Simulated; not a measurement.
The system is Ga2O3.

```xyz
10
Lattice="2.4912 1.4383 4.4777 -2.4912 1.4383 4.4777 0.0000 -2.8766 4.4777" Properties=species:S:1:pos:R:3 pbc="T T T"
Ga   -0.1133   -0.2406    5.0799
Ga   -0.1917    0.0868    2.0298
Ga   -0.0264    0.1613    8.6532
Ga   -0.1216   -0.0812   11.3591
O    -0.9106    1.4238    7.9220
O    -0.6266   -1.3817    7.7772
O     1.9229    0.0227    7.7991
O     1.2094   -1.4858    5.6112
O     0.8079    1.6047    5.3905
O    -1.9499   -0.1102    5.5432
```

* Program: an electronic-structure code
* Task: relaxation of cell and atoms
* Functional: PBEsol
* Dispersion: D3(BJ)
* Potentials or basis: built-in PAW
* Cutoff: 420 eV (not typed: the program's choice for these potentials)
* k mesh: 7 × 7 × 7
* Occupations: fermi-dirac, width 0.05 eV
* Spin: no spin polarisation

At the start: volume 9.63 Å³/atom.

Question: Where does the relaxation end?

Answer: It ends after 8 steps and the volume is 9.57 Å³/atom (-0.6 %); space group R-3c (No. 167, to 0.05 Å).

The path:
```csv
step,energy change (eV),largest force (eV/Å),volume (Å³)
1,0.0000,6.5025,96.27
2,-2.2738,3.6778,97.85
3,-3.3711,1.1773,94.57
4,-3.5061,0.0718,95.76
5,-3.5075,0.0068,95.73
6,-3.5044,0.0069,95.73
7,-3.5044,0.0006,95.72
8,-3.5044,0.0006,95.72
```

Final structure:
```
CELL_PARAMETERS angstrom
2.48971 1.43734 4.45721
-2.48995 1.43734 4.45735
-0.00013 -2.87514 4.45743
ATOMIC_POSITIONS crystal
Ga 0.35575 0.35576 0.35577
Ga 0.14424 0.14423 0.14423
Ga 0.64425 0.64424 0.64422
Ga 0.85576 0.85577 0.85578
O 0.55278 0.94722 0.25000
O 0.25000 0.55278 0.94723
O 0.94722 0.25000 0.55277
O 0.44722 0.05278 0.75000
O 0.75000 0.44722 0.05278
O 0.05278 0.74999 0.44723
```

Caveat: the plane-wave basis is chosen anew once the cell has moved, so the energies of steps on either side of that aren't comparable; the pressure holds a Pulay correction of +0.9 GPa for the finite cutoff; the PAW data sets come from PBE, with cores solved anew for the run's functional, which leaves a small shift of forces and pressure.

The PBEsol+D3(BJ) cell relaxation behind this (10 atoms in its input) took 6.3 min of wall time on 4 threads of Intel Xeon at 2.5 GHz (Skylake/Cascade Lake), with a peak memory of 0.97 GiB. The command was `dft run input.yaml --threads 4 --pin off --max-ram 11264MiB --backend cpu --events-out ev --progress --plain --runs-dir out`. The host was shared, and the program was a development build.
